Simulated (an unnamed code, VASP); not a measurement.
One calculation of MnAs, two programs

```xyz
2
Lattice="0.0000 2.5831 2.5831 2.5831 0.0000 2.5831 2.5831 2.5831 0.0000" Properties=species:S:1:pos:R:3 pbc="T T T"
Mn    0.0000    0.0000    0.0000
As    2.5831    2.5831    2.5831
```

Alike in both runs: functional PBE; k mesh 14 × 14 × 14; occupations gaussian, width 0.1 eV; collinear spin.

The unnamed code relaxed the structure, and its values are those at the end. VASP's run is a single point on that final structure, the one shown.

```csv
,VASP,unnamed code
version,VASP 6.6.1,unnamed code
potentials or method,"VASP PAW PBE potentials, release 64 (Mn_pv, As)","scalar-relativistic, plane waves, PAW"
plane-wave cutoff (eV),520,420
valence electrons in the cell,18,30
```

VASP gave:

```
gap on the k mesh at the Fermi level (eV)                     : none
pressure (GPa)                                                : 0.2
net moment per atom (μB)                                      : 1.84
size of the moment on the site where the two differ most (μB) : 3.64
```

Question: What did the unnamed code give for the same quantities?

Answer: gap on the k mesh at the Fermi level (eV): none; pressure (GPa): 0.1; net moment per atom (μB): 1.85; size of the moment on the site where the two differ most (μB): 3.59.

Site moments also hang on the region over which each program counts them. A gap of «none» marks a metal or a gap that the smearing closes. The two sets of potentials don't hold the same shells in valence.

Caveats: a cell with one magnetic atom can't hold antiferromagnetic order, which such compounds often take.
